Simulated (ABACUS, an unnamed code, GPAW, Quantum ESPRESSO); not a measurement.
Equation of state of PtSn2 under PBEsol

```
Pt Sn
1.0
     0.00000    3.21250    3.21250
     3.21250    0.00000    3.21250
     3.21250    3.21250    0.00000
Pt Sn
1 2
Cartesian
  0.0000 0.0000 0.0000
  4.8187 4.8187 4.8187
  1.6062 1.6062 1.6062
```

The cell was scaled at fixed shape and fractions and run with the unnamed code, all-electron LAPW, scalar-relativistic; PBEsol, k mesh 7 × 7 × 7 on the cell of 3 atoms, fermi-dirac occupations of 0.05 eV, no spin polarisation, no spin-orbit coupling. Energies are those that the program minimises, any entropy of the smearing included. For a metal such a mesh isn't converged to the digits shown.

```csv
V (Å³/atom),energy over the lowest row (meV/atom)
20.7762,48.55
21.2182,?
21.6603,9.56
22.1023,1.51
22.5444,0.00
22.9864,4.31
23.4285,13.77
```

Problem. Fit the third-order Birch-Murnaghan form, give V0, B0 and B′, and predict the energy left open.

Solution. With y = (V0/V)^(2/3), E = E0 + (9 V0 B0/16) [(y - 1)³ B′ + (y - 1)² (6 - 4y)]. Least squares through the rows shown give V0 = 22.4314 Å³/atom, E0 = -0.19 meV, B0 = 110.0 GPa (1 eV/Å³ = 160.218 GPa) and B′ = 4.91, with a largest miss of 0.02 meV. At V = 21.2182 the form with these constants gives 24.94 meV; the run gave 24.96 meV an atom. Other set-ups at this level, from all their volumes (Å³/atom, GPa): ABACUS, PseudoDojo NC SR 0.4.1 PBEsol standard, plane waves: V0 22.495, B0 110.2; GPAW, PAW data sets generated for this functional: V0 22.365, B0 110; Quantum ESPRESSO, PseudoDojo 0.4.1 SR PBEsol standard: V0 22.494, B0 110.2; Quantum ESPRESSO, GBRV 1.5 PBEsol: V0 22.408, B0 110.4.

Wall-clock with 3 atoms in the input: PBEsol equation of state in the unnamed code, 52 s on 2 threads. The hosts were shared with other jobs. The unnamed code was a development build. The version of Quantum ESPRESSO was 7.5.
